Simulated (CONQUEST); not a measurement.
Crystal: MgO2.

```xyz
12
Lattice="4.8286 0.0000 0.0000 0.0000 4.8286 0.0000 0.0000 0.0000 4.8286" Properties=species:S:1:pos:R:3 pbc="T T T"
Mg    0.0000    0.0000    0.0000
Mg    2.4143    0.0000    2.4143
Mg    0.0000    2.4143    2.4143
Mg    2.4143    2.4143    0.0000
O     0.4318    4.3968    1.9825
O     2.8461    0.4318    0.4318
O     4.3968    2.8461    4.3968
O     1.9825    1.9825    2.8461
O     2.8461    2.8461    1.9825
O     0.4318    1.9825    0.4318
O     1.9825    4.3968    4.3968
O     4.3968    0.4318    2.8461
```

The cell is a database's computed one.

Base run:

- Program: CONQUEST 1.3
- Functional: PBE
- Potentials or basis: PseudoDojo NC PBE, DZ, grid cutoff 150 Ha
- k mesh: 5 × 5 × 5
- Occupations: fermi-dirac, width 0.05 eV
- Spin: no spin polarisation

Its results: band gap on the k mesh 3.88 eV, indirect (least direct gap 3.99 eV); pressure 7.1 GPa; largest force 1.394 eV/Å.

After a change of settings the same cell gave: band gap on the k mesh 3.94 eV, indirect (least direct gap 4.02 eV); pressure 17.6 GPa; largest force 3.523 eV/Å. Which change was it?
A. potentials or basis from PseudoDojo NC PBE, DZ, grid cutoff 150 Ha to PseudoDojo NC PBE, SZP, grid cutoff 150 Ha
B. potentials or basis from PseudoDojo NC PBE, DZ, grid cutoff 150 Ha to PseudoDojo NC PBE, SZ, grid cutoff 150 Ha
C. potentials or basis from PseudoDojo NC PBE, DZ, grid cutoff 150 Ha to PseudoDojo NC PBE, DZP, grid cutoff 150 Ha

B.

Caveats: the atomic basis is small; an odd mesh through Γ misses points on the zone boundary, where band edges often lie; the basis of atomic orbitals isn't converged, which shifts pressures, moduli and gaps; forces of over 1 eV/Å show positions far from the minimum, so gaps and moduli don't describe the material at rest; so large a pressure means that the cell lies far from this level's equilibrium, or that cutoff or potentials fall short (some runs).

Time and hardware: 4 timed runs behind this (PBE single point) needed 31 s to 2.1 min of wall time each, on one thread of Intel Xeon 6975P-C (Granite Rapids). Launch command: `Conquest`. The hosts were shared, so the times are rough.
